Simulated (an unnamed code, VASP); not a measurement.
# Si54HC54 (start site: H_i (antibonding, by C)) in two plane-wave programs, part 2 of 2

Aim: how closely do two programs agree when they are given the same cell, functional and k mesh? Of the first pair: The structure shown is the start of the unnamed-code relaxation below; VASP solves that cell, so the two are compared at the walk's first step.

VASP 6.6.1 and the unnamed code.

So far. Step 3 (VASP: single point, r2SCAN, start cell, pair 1): The run ends at a pressure of -7.10 GPa, with forces up to 4.9 eV/Å.

### 4. Side by side

Known differences besides the potentials themselves: VASP keeps PBE cores, the unnamed code makes them for the functional; fixed occupations in the unnamed code, narrow Gaussian smearing in VASP; the cutoff is 500 eV in the unnamed code and 580 eV in VASP (PREC = Accurate, projectors in real space). Total energies have different zeros and are not compared.

Forces on 9 of the 109 atoms, those with the largest forces and the largest differences (eV/Å; atoms numbered as in POSCAR):

```
atom         unnamed x, y, z            VASP x, y, z
Si14   0.958, -1.319, -1.247   0.955, -1.315, -1.241
Si27    1.304, -0.554, 3.166    1.298, -0.553, 3.146
Si29  -2.340, -2.505, -0.474  -2.329, -2.498, -0.470
Si37    0.261, 1.756, -1.209    0.259, 1.750, -1.204
Si47    1.697, -1.389, 0.776    1.680, -1.382, 0.773
Si53    1.955, 4.097, -1.956    1.947, 4.082, -1.947
Si54   0.918, -1.032, -1.617   0.916, -1.032, -1.607
 C83    0.260, -0.751, 0.506    0.318, -0.786, 0.477
H109    -0.830, 0.340, 0.607    -0.880, 0.373, 0.631
```

The forces differ by 6.6 meV/Å r.m.s., which is 0.8 % of the r.m.s. force of 0.825 eV/Å (both taken over all components). The cell carries a charge of -1 e against a uniform background, so its pressure also hangs on how the neutralising background is counted, and in a defect's cell a gap may be the spacing between its levels.

### 5. The unnamed code: relaxation, r2SCAN

This run makes the geometry at which the two programs are then compared.

The structure compared here is the end of the unnamed-code relaxation.

This is the run of step 2 again, met here at its other cell.

### 6. VASP: single point, r2SCAN, relaxed atoms in a fixed cell, pair 2

The same cell, functional and mesh now go to VASP, with its own data sets.

The input, INCAR:

```
SYSTEM = Si54HC54
PREC = Accurate
ENCUT = 580
EDIFF = 1E-06
NELM = 120
ISMEAR = 0
SIGMA = 0.01
LREAL = Auto
ALGO = Normal
METAGGA = R2SCAN
LASPH = .TRUE.
NELECT = 434
NBANDS = 296
LORBIT = 11
LWAVE = .FALSE.
LCHARG = .FALSE.
ISIF = 2
ISYM = 0
GGA_COMPAT = .FALSE.
EFERMI = MIDGAP
LMIXTAU = .TRUE.
NCORE = 2
```

The input, POSCAR:

```
Si54HC54
1.0
    9.3745348518      0.0000000010      0.0000000000
   -4.6872674300      8.1185853279      0.0000000000
    0.0000000000      0.0000000000     15.3344823700
Si C H
54 54 1
Direct
    0.1111274494      0.2220317640      0.8329248003
    0.2204868490      0.1114787512      0.3310727118
    0.2223506939      0.1114090326      0.6660394967
[... 1 atom line left out ...]
    0.9988854903      0.0010923807      0.4987850563
[... 2 atom lines left out ...]
    0.2204576084      0.4455047004      0.3311460435
    0.2220945274      0.4455883776      0.6657112046
[... 1 atom line left out ...]
    0.9990157721      0.3341880073      0.4988819603
[... 3 atom lines left out ...]
    0.2216272268      0.7782762132      0.6661612197
[... 1 atom line left out ...]
    0.9986697210      0.6675097092      0.4989864882
[... 1 atom line left out ...]
    0.4464909703      0.2270436545      0.8338003862
[... 1 atom line left out ...]
    0.5541796181      0.1113103589      0.6657056503
[... 1 atom line left out ...]
    0.3324204862      0.0012919749      0.4989964630
[... 1 atom line left out ...]
    0.4470600373      0.5527686597      0.8338047535
    0.5544360720      0.4454875271      0.3308195481
    0.5553509597      0.4445633679      0.7157599572
[... 1 atom line left out ...]
    0.3285685157      0.3324442069      0.4949645906
[... 2 atom lines left out ...]
    0.5545449146      0.7795445536      0.3311431023
    0.5543503031      0.7778960659      0.6657251837
[... 1 atom line left out ...]
    0.3325641303      0.6674400475      0.4989191201
[... 5 atom lines left out ...]
    0.6658214314      0.0010168261      0.4988925298
[... 1 atom line left out ...]
    0.7727403994      0.5533666178      0.8337845682
[... 1 atom line left out ...]
    0.8885648990      0.4456996127      0.6656628178
[... 1 atom line left out ...]
    0.6673640255      0.3325378939      0.4949545480
[... 2 atom lines left out ...]
    0.8884736430      0.7794470246      0.3310832657
    0.8885889861      0.7776509400      0.6660472272
[... 1 atom line left out ...]
    0.6675780942      0.6714034007      0.4949636385
[... 3 atom lines left out ...]
    0.1113315080      0.2229161560      0.7073982671
[... 1 atom line left out ...]
    0.2215512369      0.1126215193      0.5402382420
[... 3 atom lines left out ...]
    0.1107232070      0.5555582157      0.7073068307
[... 1 atom line left out ...]
    0.2215742373      0.4447009691      0.5401184583
[... 5 atom lines left out ...]
    0.2214065795      0.7785249990      0.5406112648
[... 3 atom lines left out ...]
    0.4396212792      0.2135909787      0.7083711386
[... 1 atom line left out ...]
    0.5552123522      0.1126474477      0.5400880975
[... 2 atom lines left out ...]
    0.3300052745      0.3335274173      0.3707166873
    0.4401176920      0.5598606825      0.7086164112
[... 1 atom line left out ...]
    0.5546094722      0.4454173549      0.5233479676
[... 2 atom lines left out ...]
    0.3321759521      0.6679122014      0.3732498432
    0.4443332735      0.8892003970      0.7073277625
[... 1 atom line left out ...]
    0.5553143542      0.7784468562      0.5401092629
[... 8 atom lines left out ...]
    0.6662889806      0.3336526922      0.3707117585
    0.7863986651      0.5604560405      0.7083545353
[... 1 atom line left out ...]
    0.8872099972      0.4446090599      0.5400839675
[... 2 atom lines left out ...]
    0.6664433660      0.6699078580      0.3707323091
    0.7769849743      0.8885924884      0.7073849333
[... 1 atom line left out ...]
    0.8875005833      0.7784877912      0.5402464295
[... 1 atom line left out ...]
    0.5548334925      0.4449400432      0.5943505686
```

The input, KPOINTS:

```
Points of the shifted mesh
1
Reciprocal
 0.2500000000  0.2500000000  0.2500000000 1
```

The projector-augmented-wave data sets are Si, C and H (PBE family, release 64).

Started as:

```
$ mpirun -np 8 vasp_std
```

Numbers of over 12 decimals in the logs are rounded to 6 here.

The log of the run:

```text
[banner, memory and clock lines left out]
running    8 mpi-ranks, on    1 nodes
[...]
[... a notice as in an earlier step ...]

 LDA part: xc-table for (None), standard interpolation
 POSCAR, INCAR and KPOINTS ok, starting setup
[...]
entering main loop
       N       E                     dE             d eps       ncg     rms          rms(c)
DAV:   1     0.120402311281E+04    0.12040E+04   -0.21651E+05   592   0.149E+03
DAV:   2    -0.102806764386E+04   -0.22321E+04   -0.21099E+04   720   0.252E+02
DAV:   3    -0.119115924676E+04   -0.16309E+03   -0.16140E+03   728   0.628E+01
DAV:   4    -0.119505678026E+04   -0.38975E+01   -0.38788E+01   728   0.105E+01
DAV:   5    -0.119517515776E+04   -0.11838E+00   -0.11816E+00   720   0.172E+00BRMIX: very serious problems
 the old and the new charge density differ
 old charge density:   433.00000 new  434.00000
    0.642E+01
DAV:   6    -0.109636158501E+04    0.98814E+02   -0.28891E+02   696   0.227E+01    0.356E+01
DAV:   7    -0.104365312814E+04    0.52708E+02   -0.18951E+01   720   0.798E+00    0.147E+01
DAV:   8    -0.109189629265E+04   -0.48243E+02   -0.13448E+01   624   0.757E+00    0.100E+01
DAV:   9    -0.106329312562E+04    0.28603E+02   -0.42273E+00   640   0.437E+00    0.439E+00
[...]
DAV:  23    -0.103741125800E+04   -0.24188E-04   -0.12516E-05   640   0.888E-03    0.742E-03
DAV:  24    -0.103741125973E+04   -0.17342E-05   -0.16889E-06   416   0.344E-03    0.574E-03
DAV:  25    -0.103741125979E+04   -0.56272E-07   -0.36959E-07   344   0.130E-03
   1 F= -.10374113E+04 E0= -.10374113E+04  d E =0.000000E+00
```

Parts of OUTCAR (step 6):

```text
  FREE ENERGIE OF THE ION-ELECTRON SYSTEM (eV)
  ---------------------------------------------------
  free  energy   TOTEN  =     -1037.4112597899 eV

  energy  without entropy=    -1037.4112597899  energy(sigma->0) =    -1037.41125979
```

The run ends at a pressure of -7.03 GPa, with forces up to 0.074 eV/Å.

### 7. Comparison

Compared:

```
              quantity  unnamed  VASP  difference
gap on the k mesh (eV)   0.899  0.901      -0.002
```

The largest component of a force difference here is 73 meV/Å. A gap on the mesh is an upper bound, since the band edges may lie between its points. The cell carries a charge of -1 e against a uniform background, so its pressure also hangs on how the neutralising background is counted, and in a defect's cell a gap may be the spacing between its levels.

### 8. Outcome

- r.m.s. force difference (single point, r2SCAN, start cell, pair 1): 0.80 % of the r.m.s. force
- difference in gap on the k mesh (single point, r2SCAN, relaxed atoms in a fixed cell, pair 2): -0.0017 eV

What this shows: The r.m.s. force difference is 0.80 % of the r.m.s. force (single point, r2SCAN, start cell, pair 1), within the 3 % picked in this series as the mark of a large difference. How closely two codes agree says nothing of how well the functional describes the real material.

[Lines on the potential files, build, host, timing and source positions are cut from VASP's logs without a mark.]

[Logs are printed without paths, hosts, clocks, repeated set-up lines and the standing remarks that a program may print on its own settings, such as how far it seeks lower states.]

[Hosts, paths, dates, database ids (printed as entryN), source tags and the programs' standing remarks are cut or masked in the printed files.]

[VASP runs that did not converge can be left out without a line of their own.]
